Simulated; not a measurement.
# Mg: pressure against volume scale

Results calculated with an electronic-structure code, not measured. Periodic Kohn-Sham DFT of a crystal at fixed atoms, scaled to volume_scale times the given cell; pressure positive in compression, energy less spherical unpolarised free atoms, largest_vzz the field gradient of largest size among the nuclei.

The cell before it is scaled or strained (space group Im-3m, No. 229):
```
Mg
1.0
     -1.4765     1.4765     1.4765
      1.4765    -1.4765     1.4765
      1.4765     1.4765    -1.4765
Mg
1
Direct
  0.00000 0.00000 0.00000
```

Settings of every row: method all-electron LAPW; functional PBE; relativity scalar; k mesh 19x19x19; filling fermi-dirac; smearing width 0.03 eV; basis error target 0.5 meV/atom; nucleus gaussian.

Atom start moment: 0 on all atoms.

Limits: all rows lie far from zero pressure; cell far from its zero-pressure volume.

| row | volume scale | V (Å³/atom) | pressure (GPa) | energy less free atoms (eV/atom) |
| --- | --- | --- | --- | --- |
| 1 | 0.96 | 12.36 | 72.449 | -0.0315 |
| 2 | 0.98 | 12.618 | ? | ? |
| 3 | 1 | 12.875 | 62.571 | -0.2481 |
| 4 | 1.02 | 13.133 | 58.171 | -0.3451 |
| 5 | 1.04 | 13.39 | 54.09 | -0.4353 |

Question: what pressure should row 2 give?

Worked fit of pressure. Take u = (V_r/V)^(2/3) − 1 with V_r = 13.004 Å³ an atom, which is twice the finite (Eulerian) strain; such expansions in the strain, on which the Birch-Murnaghan equation of state is built, carry the rest volume and the bulk modulus. The shown rows have u = 0.03444, 0.00667, -0.00656, -0.01931. Least squares give pressure = 60.3282 + 333.343 × u + 539.38 × u² GPa; a straight line predicts inner rows, each left out in turn, worse (root mean square 0.24 against 0.013 GPa). The rows lie off it by 0.001, -0.005, 0.006, -0.002 (root mean square 0.0041 GPa). The withheld row has u = 0.02029, so the fit gives 60.3282 + 333.343 × (0.02029) + 539.38 × (0.02029)² = 67.314 GPa.

The calculation gave 67.319 GPa. The fit lies 0.005 GPa (0.027 % of the column's range) below it; its largest miss of a shown row is 0.006 GPa.

The other values of row 2: energy less free atoms -0.1438 eV/atom.

Cost: 5 timed runs behind this took 3.3 to 4.4 s of wall time each (median 3.4 s), on one thread of AMD EPYC 9R45 (Zen 5). Launch command: `dft run input.yaml --threads 1 --pin off --max-ram 2048MiB --backend cpu --events-out ev --progress --plain --runs-dir out`. The hosts were shared with other jobs. The program was a development build.
